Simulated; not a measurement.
## RbHO: input, output and frames of a trajectory

Level of theory: DFT PBEsol, scalar-relativistic, plane waves, PAW. Settings: plane waves to 420 eV, k-mesh 2×2×2 (shifted by 0.5, 0.5, 0.5 steps), Fermi–Dirac smearing 0.02 eV. The mesh is coarse. No spin polarisation.

18 atoms, starting at 1.00 times the perfect crystal's volume (space group Cmc2_1, the cell as given, not relaxed at this level); Langevin thermostat at 200 K (friction 0.05 fs⁻¹), fixed cell; 52 steps of 1 fs. The run is short and not equilibrated. The time step is on the long side.

Self-consistency was reached.

Command:
```bash
dft run input.yaml --threads 4 --pin off --max-ram 5120MiB --backend cpu --events-out ev --progress --plain --runs-dir out
```

Input:
```yaml
crystal:
  lattice:
    - [-4.1177926, 0.0, -4.20268733]
    - [-2.0588963, -5.39404481, 4.20268733]
    - [-2.0588963, 5.39404481, 4.20268733]
  atoms:
    - { symbol: Rb, position: [0.2463133667, 0.3918967133, 0.1154765533] }
    - { symbol: Rb, position: [0.9129800333, 0.7252300467, 0.4488098867] }
    - { symbol: Rb, position: [0.5796467, 0.05856338, 0.78214322] }
    - { symbol: Rb, position: [0.0796467, 0.28214322, 0.55856338] }
    - { symbol: Rb, position: [0.7463133667, 0.6154765533, 0.8918967133] }
    - { symbol: Rb, position: [0.4129800333, 0.9488098867, 0.2252300467] }
    - { symbol: H, position: [0.2010692467, 0.7666824033, 0.8311791033] }
    - { symbol: H, position: [0.8677359133, 0.1000157367, 0.1645124367] }
    - { symbol: H, position: [0.53440258, 0.43334907, 0.49784577] }
    - { symbol: H, position: [0.03440258, 0.99784577, 0.93334907] }
    - { symbol: H, position: [0.7010692467, 0.3311791033, 0.2666824033] }
    - { symbol: H, position: [0.3677359133, 0.6645124367, 0.6000157367] }
    - { symbol: O, position: [0.2541533833, 0.6476375167, 0.8440557167] }
    - { symbol: O, position: [0.92082005, 0.98097085, 0.17738905] }
    - { symbol: O, position: [0.5874867167, 0.3143041833, 0.5107223833] }
    - { symbol: O, position: [0.0874867167, 0.0107223833, 0.8143041833] }
    - { symbol: O, position: [0.7541533833, 0.3440557167, 0.1476375167] }
    - { symbol: O, position: [0.42082005, 0.67738905, 0.48097085] }
basis:
  ecutwfc: 420
kpoints:
  mp_grid: { grid: [2, 2, 2], shift: [0.5, 0.5, 0.5] }
hamiltonian:
  xc: pbesol
scf:
  occupations: { method: fermi_dirac, width: 0.02 }
  lower_state_search: "off"
  convergence: { dr2_threshold: 1.0e-07 }
output:
  forces: true
  stress: true
md:
  timestep: 1.0
  n_steps: 52
  ensemble: nvt_langevin
  temperature: 200.0
  initial_velocities: maxwell_boltzmann
  seed: 22794
  friction: 0.05
```

Output (its end):
```
...
SCF converged after 7 iterations
Free energy (F): -22769.333257 eV
Harris-Foulkes:  -22769.333257 eV  (|F-HF|=3.87e-8)
Internal energy: -22769.333257 eV  (E = F + TS)
E sigma→0 (E₀):  -22769.333257 eV
Fermi energy:    6.168454 eV
--- Per-component energies (eV) ---
  E_band       = -514.447888
  E_kinetic    = 2292.077143
  E_local      = -5397.751203  (includes V_loc(G=0)·N_el)
  E_nonlocal   = 1347.872726
  E_hartree    = 1571.964069
  E_xc         = -1271.137850
  E_vxc        = -1454.705330  (∫ρ·V_xc dr)
  E_paw        = -16331.996382  (= ΣΔE_a)
  E_vpaw       = -445.877412  (= ΣTr[D̂ρ^β])
  E_aug_tail   = 0.007448  (compensation charges beyond the density's cutoff)
  E_ewald      = -4981.322960
  E_core_change = 0.953752  (= ΣΔE_core)
  E_smearing   = -0.000000  (= −TS)
  E_closure    = 0.000000  (closes the sum)
  Σ components = -22769.333257   (vs F -22769.333257, Δ=0.00e0)
--- Forces (eV/Å), atoms counted from 1 ---
  atom   1  Rb     0.23983566     0.11738684     0.13242492
  atom   2  Rb    -0.13044343    -0.03694671    -0.02715253
  atom   3  Rb     0.05811462     0.16202812     0.10615266
  atom   4  Rb     0.11438995     0.01294794     0.03311772
  atom   5  Rb    -0.36745702    -0.03956724     0.02184346
  atom   6  Rb     0.13331737    -0.14474657     0.06569469
  atom   7  H     -0.08608775     0.13803252     0.19207761
  atom   8  H      0.16779798    -0.66419505     0.84557857
  atom   9  H      0.13376785    -0.09086639     0.31376034
  atom  10  H      0.07680796     0.07215038    -0.08374127
  atom  11  H     -0.02267397     0.48716951    -0.02417532
  atom  12  H      0.64764005    -1.50262946    -0.28071732
  atom  13  O     -0.15514812    -0.04363298    -0.20040938
  atom  14  O      0.00303791     0.86942888    -0.89613425
  atom  15  O     -0.08448071     0.34045037    -0.45838705
  atom  16  O     -0.04616977    -0.29521861     0.00647648
  atom  17  O     -0.07938238    -0.45662088    -0.26877689
  atom  18  O     -0.60283772     1.07463741     0.52237048
  max |Σ_I F_I| component: 1.92e-4 eV/Å
--- Stress (GPa, compression-positive) ---
       -0.521387       0.106938      -0.057416
        0.106938      -0.836964      -0.805334
       -0.057416      -0.805334      -0.472956
  P = ⅓ Tr σ = -0.6104 GPa (-6.104 kbar)
--- MD trajectory: 52 steps, t = 0.0 → 52.0 fs ---
  final state: T = 178.2 K   F+E_penalty+E_count = -22769.33325672 eV   E_kin = 0.414532 eV
```

Frames along the run (Å, eV/Å; dE is the potential energy from the first frame):

```xyz
18
Lattice="-4.118 0.000 -4.203 -2.059 -5.394 4.203 -2.059 5.394 4.203" Properties=species:S:1:pos:R:3:forces:R:3 pbc="T T T" time_fs=0.00 dE_eV=0.0000 T_K=189
Rb   -2.059   -1.491    1.097    0.001    0.005    0.017
Rb   -6.177   -1.491    1.097    0.001    0.005    0.017
Rb   -4.118    3.903    1.097    0.001    0.005    0.017
Rb   -2.059    1.491    3.198    0.001   -0.005    0.017
Rb   -6.177    1.491    3.198    0.001   -0.005    0.017
Rb   -4.118   -3.903    3.198    0.001   -0.005    0.017
H    -4.118    0.348    5.870   -0.002   -0.370    0.373
H    -4.118    0.348   -2.535   -0.002   -0.370    0.373
H    -4.118    0.348    1.668   -0.002   -0.370    0.373
H    -4.118   -0.348    7.972   -0.002    0.370    0.373
H    -4.118   -0.348   -0.434   -0.002    0.370    0.373
H    -4.118   -0.348    3.769   -0.002    0.370    0.372
O    -4.118    1.059    5.201    0.001    0.361   -0.390
O    -6.177   -4.335    0.998    0.001    0.361   -0.390
O    -4.118    1.059    0.998    0.001    0.361   -0.390
O    -2.059    4.335    3.100    0.001   -0.361   -0.390
O    -4.118   -1.059   -1.103    0.001   -0.361   -0.390
O    -4.118   -1.059    3.100    0.001   -0.360   -0.390
18
Lattice="-4.118 0.000 -4.203 -2.059 -5.394 4.203 -2.059 5.394 4.203" Properties=species:S:1:pos:R:3:forces:R:3 pbc="T T T" time_fs=5.00 dE_eV=0.1014 T_K=178
Rb   -2.063   -1.490    1.104   -0.041   -0.025   -0.017
Rb   -6.184   -1.491    1.091   -0.079   -0.012    0.046
Rb   -4.121    3.906    1.095   -0.006    0.026    0.001
Rb   -2.055    1.487    3.202    0.026    0.066    0.014
Rb   -6.161    1.492    3.197   -0.052   -0.002    0.037
Rb   -4.124   -3.911    3.193   -0.109    0.010    0.001
H    -4.079    0.397    5.901   -0.063   -0.134   -0.072
H    -4.195    0.305   -2.536    0.243    0.799   -0.503
H    -4.076    0.317    1.694   -0.100    0.371   -0.380
H    -4.232   -0.316    7.988    0.415   -0.998   -0.801
H    -4.215   -0.363   -0.376    0.321   -0.308   -0.451
H    -4.136   -0.279    3.718    0.081   -0.858   -0.335
O    -4.087    1.088    5.195   -0.024   -0.008   -0.042
O    -6.198   -4.318    1.007   -0.145   -0.860    0.512
O    -4.105    1.043    1.001   -0.030   -0.426    0.370
O    -2.066    4.316    3.106   -0.214    1.104    0.832
O    -4.122   -1.066   -1.089   -0.185    0.403    0.322
O    -4.113   -1.075    3.092   -0.039    0.852    0.468
18
Lattice="-4.118 0.000 -4.203 -2.059 -5.394 4.203 -2.059 5.394 4.203" Properties=species:S:1:pos:R:3:forces:R:3 pbc="T T T" time_fs=9.00 dE_eV=0.1516 T_K=217
Rb   -2.070   -1.491    1.104   -0.027    0.001    0.001
Rb   -6.189   -1.490    1.086   -0.128   -0.008    0.046
Rb   -4.123    3.908    1.094   -0.013   -0.003    0.010
Rb   -2.054    1.482    3.203    0.050    0.049    0.009
Rb   -6.148    1.490    3.197   -0.079    0.031    0.042
Rb   -4.129   -3.918    3.184   -0.174    0.030    0.039
H    -4.087    0.476    5.929   -0.021   -0.530    0.134
H    -4.200    0.311   -2.597    0.150   -0.310    0.513
H    -4.067    0.305    1.688   -0.071   -0.193    0.164
H    -4.292   -0.362    7.930    0.121    1.112    1.066
H    -4.226   -0.398   -0.374    0.258    0.380    0.152
H    -4.175   -0.298    3.667    0.146    0.106    0.474
O    -4.066    1.108    5.186   -0.085    0.332   -0.283
O    -6.212   -4.316    1.007   -0.044    0.430   -0.476
O    -4.099    1.018    1.012   -0.068    0.247   -0.185
O    -2.074    4.312    3.123    0.145   -1.081   -1.083
O    -4.115   -1.058   -1.091   -0.093   -0.381   -0.322
O    -4.099   -1.080    3.086   -0.067   -0.209   -0.299
18
Lattice="-4.118 0.000 -4.203 -2.059 -5.394 4.203 -2.059 5.394 4.203" Properties=species:S:1:pos:R:3:forces:R:3 pbc="T T T" time_fs=14.00 dE_eV=0.2477 T_K=200
Rb   -2.077   -1.494    1.097    0.018    0.046    0.033
Rb   -6.195   -1.488    1.081   -0.118    0.039    0.019
Rb   -4.126    3.904    1.090   -0.003   -0.055    0.019
Rb   -2.048    1.473    3.207    0.071    0.017   -0.001
Rb   -6.137    1.491    3.198   -0.104    0.070    0.013
Rb   -4.139   -3.924    3.168   -0.229    0.078    0.078
H    -4.121    0.547    5.965    0.061   -0.590    0.026
H    -4.164    0.265   -2.625    0.060    0.532    0.034
H    -4.075    0.286    1.747   -0.045    0.411   -0.565
H    -4.339   -0.278    7.964    0.807   -1.344   -0.832
H    -4.136   -0.377   -0.352    0.074   -0.024   -0.265
H    -4.215   -0.299    3.702    0.486   -1.140   -0.523
O    -4.053    1.127    5.183   -0.156    0.235   -0.250
O    -6.225   -4.318    0.996   -0.030   -0.414    0.022
O    -4.094    0.994    1.028   -0.023   -0.395    0.461
O    -2.085    4.319    3.129   -0.454    1.388    0.894
O    -4.107   -1.048   -1.088   -0.033    0.026    0.068
O    -4.070   -1.090    3.074   -0.385    1.119    0.769
18
Lattice="-4.118 0.000 -4.203 -2.059 -5.394 4.203 -2.059 5.394 4.203" Properties=species:S:1:pos:R:3:forces:R:3 pbc="T T T" time_fs=19.00 dE_eV=0.2110 T_K=197
Rb   -2.082   -1.503    1.086    0.121    0.139    0.116
Rb   -6.199   -1.489    1.078   -0.044    0.065    0.010
Rb   -4.134    3.898    1.088    0.005   -0.084    0.052
Rb   -2.043    1.466    3.209    0.052   -0.046   -0.005
Rb   -6.127    1.495    3.199   -0.079    0.041    0.015
Rb   -4.148   -3.929    3.161   -0.074    0.073    0.159
H    -4.133    0.569    5.974    0.133   -0.188   -0.489
H    -4.072    0.333   -2.553   -0.219    0.023    0.070
H    -4.095    0.289    1.746    0.042   -0.429    0.332
H    -4.282   -0.344    7.969    0.136    1.063    1.060
H    -4.019   -0.395   -0.358   -0.217    0.397    0.258
H    -4.190   -0.423    3.732   -0.028    1.311    1.318
O    -4.054    1.150    5.175   -0.204   -0.243    0.385
O    -6.229   -4.327    0.994    0.132    0.036   -0.064
O    -4.088    0.968    1.042   -0.008    0.567   -0.477
O    -2.102    4.337    3.142    0.117   -1.033   -1.123
O    -4.102   -1.051   -1.081    0.111   -0.372   -0.444
O    -4.044   -1.087    3.073    0.023   -1.321   -1.175
18
Lattice="-4.118 0.000 -4.203 -2.059 -5.394 4.203 -2.059 5.394 4.203" Properties=species:S:1:pos:R:3:forces:R:3 pbc="T T T" time_fs=24.00 dE_eV=0.3226 T_K=187
Rb   -2.090   -1.512    1.076    0.173    0.202    0.138
Rb   -6.204   -1.493    1.074    0.114    0.085    0.044
Rb   -4.141    3.891    1.080   -0.029   -0.116    0.105
Rb   -2.042    1.461    3.212    0.032   -0.059   -0.010
Rb   -6.116    1.502    3.198   -0.088   -0.010   -0.017
Rb   -4.161   -3.929    3.159    0.162    0.047    0.218
H    -4.121    0.518    5.908    0.064   -0.274    0.068
H    -3.995    0.410   -2.447   -0.642    0.564   -1.077
H    -4.084    0.285    1.817    0.013    0.478   -0.826
H    -4.197   -0.340    8.076    0.126   -0.689   -0.891
H    -3.969   -0.371   -0.368   -0.445   -0.280   -0.196
H    -4.141   -0.464    3.914    0.359   -0.921   -1.959
O    -4.055    1.167    5.173   -0.159   -0.278    0.015
O    -6.222   -4.323    0.993    0.448   -0.813    0.941
O    -4.088    0.954    1.046    0.034   -0.400    0.623
O    -2.113    4.345    3.135    0.006    0.867    0.735
O    -4.093   -1.074   -1.071    0.277    0.397    0.112
O    -4.035   -1.082    3.070   -0.443    1.201    1.977
18
Lattice="-4.118 0.000 -4.203 -2.059 -5.394 4.203 -2.059 5.394 4.203" Properties=species:S:1:pos:R:3:forces:R:3 pbc="T T T" time_fs=28.00 dE_eV=0.2427 T_K=212
Rb   -2.095   -1.515    1.071    0.159    0.218    0.128
Rb   -6.208   -1.492    1.072    0.232    0.029    0.096
Rb   -4.144    3.888    1.072   -0.013   -0.060    0.122
Rb   -2.043    1.457    3.211    0.009   -0.042   -0.010
Rb   -6.106    1.509    3.194   -0.108   -0.038    0.029
Rb   -4.171   -3.926    3.156    0.266   -0.006    0.214
H    -4.093    0.468    5.880   -0.003    0.014   -0.033
H    -3.989    0.450   -2.451   -0.427   -0.300   -0.187
H    -4.113    0.331    1.824    0.099   -0.346   -0.007
H    -4.157   -0.383    8.050   -0.012    0.444    0.213
H    -3.997   -0.367   -0.394   -0.299   -0.095    0.125
H    -4.033   -0.561    3.904   -0.139    0.748    0.228
O    -4.052    1.170    5.185   -0.075   -0.413    0.227
O    -6.211   -4.332    0.997    0.238    0.125    0.024
O    -4.083    0.944    1.051   -0.026    0.472   -0.296
O    -2.115    4.360    3.116    0.090   -0.345   -0.450
O    -4.088   -1.089   -1.067    0.169    0.149   -0.133
O    -4.035   -1.072    3.080   -0.158   -0.553   -0.288
18
Lattice="-4.118 0.000 -4.203 -2.059 -5.394 4.203 -2.059 5.394 4.203" Properties=species:S:1:pos:R:3:forces:R:3 pbc="T T T" time_fs=33.00 dE_eV=0.3087 T_K=192
Rb   -2.099   -1.519    1.066    0.168    0.221    0.082
Rb   -6.206   -1.487    1.072    0.370   -0.134    0.231
Rb   -4.152    3.884    1.067    0.039    0.016    0.095
Rb   -2.045    1.453    3.212    0.059    0.038   -0.032
Rb   -6.094    1.516    3.192   -0.118   -0.087    0.087
Rb   -4.179   -3.921    3.158    0.241   -0.099    0.163
H    -4.050    0.433    5.855   -0.141   -0.216    0.349
H    -4.048    0.363   -2.438   -0.306    0.294   -0.664
H    -4.099    0.361    1.866    0.090   -0.127   -0.501
H    -4.110   -0.357    8.009   -0.101    0.310    0.154
H    -4.063   -0.393   -0.366   -0.082    0.094    0.156
H    -3.887   -0.563    3.975   -0.748   -0.272   -1.750
O    -4.041    1.167    5.206    0.077   -0.098   -0.153
O    -6.183   -4.357    1.018    0.220   -0.391    0.539
O    -4.069    0.938    1.049   -0.108    0.127    0.201
O    -2.106    4.375    3.081    0.133   -0.303   -0.327
O    -4.084   -1.083   -1.073    0.016    0.028   -0.204
O    -4.035   -1.073    3.098    0.191    0.601    1.574
18
Lattice="-4.118 0.000 -4.203 -2.059 -5.394 4.203 -2.059 5.394 4.203" Properties=species:S:1:pos:R:3:forces:R:3 pbc="T T T" time_fs=38.00 dE_eV=0.2133 T_K=208
Rb   -2.108   -1.526    1.064    0.187    0.182    0.066
Rb   -6.201   -1.485    1.074    0.206   -0.143    0.196
Rb   -4.159    3.873    1.063    0.063    0.082    0.112
Rb   -2.049    1.448    3.209    0.079    0.080   -0.015
Rb   -6.094    1.527    3.190   -0.084   -0.130    0.098
Rb   -4.183   -3.920    3.158    0.184   -0.148    0.109
H    -4.009    0.418    5.884   -0.229    0.312   -0.190
H    -4.139    0.302   -2.456    0.049    0.253   -0.292
H    -4.056    0.335    1.817   -0.051   -0.623    0.450
H    -4.088   -0.315    8.002   -0.190   -0.351   -0.463
H    -4.118   -0.419   -0.299    0.103   -0.193   -0.552
H    -3.936   -0.518    3.900   -0.219    1.244    0.993
O    -4.019    1.163    5.217    0.089   -0.564    0.316
O    -6.161   -4.377    1.047    0.019   -0.262    0.170
O    -4.056    0.943    1.056   -0.099    0.627   -0.642
O    -2.095    4.395    3.063    0.202    0.330    0.387
O    -4.085   -1.073   -1.065   -0.134    0.366    0.390
O    -4.039   -1.063    3.128   -0.176   -1.061   -1.134
18
Lattice="-4.118 0.000 -4.203 -2.059 -5.394 4.203 -2.059 5.394 4.203" Properties=species:S:1:pos:R:3:forces:R:3 pbc="T T T" time_fs=43.00 dE_eV=0.2256 T_K=228
Rb   -2.117   -1.534    1.063    0.219    0.221    0.061
Rb   -6.196   -1.487    1.082    0.005   -0.127    0.086
Rb   -4.161    3.859    1.059    0.061    0.105    0.118
Rb   -2.056    1.446    3.199    0.097    0.087   -0.038
Rb   -6.094    1.533    3.188   -0.088   -0.100    0.081
Rb   -4.190   -3.918    3.160    0.119   -0.155    0.118
H    -3.983    0.455    5.894   -0.250   -0.462    0.378
H    -4.218    0.289   -2.478    0.205   -0.277    0.285
H    -4.081    0.217    1.785    0.046    0.563   -0.397
H    -4.074   -0.280    7.960   -0.144    0.144    0.277
H    -4.138   -0.447   -0.302    0.070    0.810    0.508
H    -4.041   -0.310    3.886   -0.097   -1.418   -1.548
O    -4.008    1.160    5.217    0.018    0.087   -0.469
O    -6.157   -4.398    1.055    0.004    0.410   -0.443
O    -4.053    0.949    1.083   -0.160   -0.425    0.384
O    -2.070    4.425    3.057    0.121   -0.258   -0.271
O    -4.098   -1.054   -1.057   -0.100   -0.744   -0.732
O    -4.037   -1.060    3.140   -0.126    1.542    1.600
18
Lattice="-4.118 0.000 -4.203 -2.059 -5.394 4.203 -2.059 5.394 4.203" Properties=species:S:1:pos:R:3:forces:R:3 pbc="T T T" time_fs=47.00 dE_eV=0.1957 T_K=221
Rb   -2.122   -1.538    1.060    0.240    0.167    0.102
Rb   -6.193   -1.492    1.091   -0.114   -0.090    0.011
Rb   -4.160    3.847    1.058    0.058    0.149    0.109
Rb   -2.061    1.450    3.194    0.075    0.048   -0.004
Rb   -6.093    1.532    3.188   -0.183   -0.079    0.073
Rb   -4.194   -3.913    3.160    0.118   -0.139    0.084
H    -3.997    0.415    5.896   -0.221    0.407   -0.411
H    -4.252    0.247   -2.456    0.532    0.804   -0.618
H    -4.135    0.183    1.744    0.208    0.349    0.047
H    -4.115   -0.249    7.984   -0.012   -0.300   -0.205
H    -4.106   -0.438   -0.256    0.009    0.213   -0.418
H    -4.124   -0.268    3.756    0.137   -0.073    0.214
O    -4.007    1.155    5.210   -0.037   -0.592    0.375
O    -6.153   -4.408    1.060   -0.298   -0.680    0.508
O    -4.057    0.952    1.111   -0.188   -0.152   -0.090
O    -2.049    4.456    3.051    0.047    0.176    0.220
O    -4.093   -1.042   -1.047   -0.124   -0.084    0.121
O    -4.025   -1.043    3.152   -0.246   -0.126   -0.118
18
Lattice="-4.118 0.000 -4.203 -2.059 -5.394 4.203 -2.059 5.394 4.203" Properties=species:S:1:pos:R:3:forces:R:3 pbc="T T T" time_fs=52.00 dE_eV=0.3126 T_K=178
Rb   -2.135   -1.536    1.057    0.240    0.117    0.132
Rb   -6.195   -1.499    1.096   -0.130   -0.037   -0.027
Rb   -4.163    3.836    1.058    0.058    0.162    0.106
Rb   -2.072    1.453    3.187    0.114    0.013    0.033
Rb   -6.091    1.536    3.188   -0.367   -0.040    0.022
Rb   -4.199   -3.904    3.160    0.133   -0.145    0.066
H    -4.038    0.361    5.814   -0.086    0.138    0.192
H    -4.250    0.258   -2.516    0.168   -0.664    0.846
H    -4.131    0.187    1.754    0.134   -0.091    0.314
H    -4.138   -0.271    8.003    0.077    0.072   -0.084
H    -4.112   -0.428   -0.255   -0.023    0.487   -0.024
H    -4.211   -0.157    3.680    0.648   -1.503   -0.281
O    -4.016    1.149    5.211   -0.155   -0.044   -0.200
O    -6.161   -4.419    1.057    0.003    0.869   -0.896
O    -4.092    0.952    1.132   -0.084    0.340   -0.458
O    -2.026    4.487    3.040   -0.046   -0.295    0.006
O    -4.088   -1.031   -1.031   -0.079   -0.457   -0.269
O    -4.012   -1.022    3.163   -0.603    1.075    0.522
```

Wall time of the runs with 18 atoms in the input: PBEsol single point, 2.1 s; PBEsol dynamics run, 70 s. They ran on 4 threads (processor not recorded). Each time covers all that its run computed. The program was a development build.
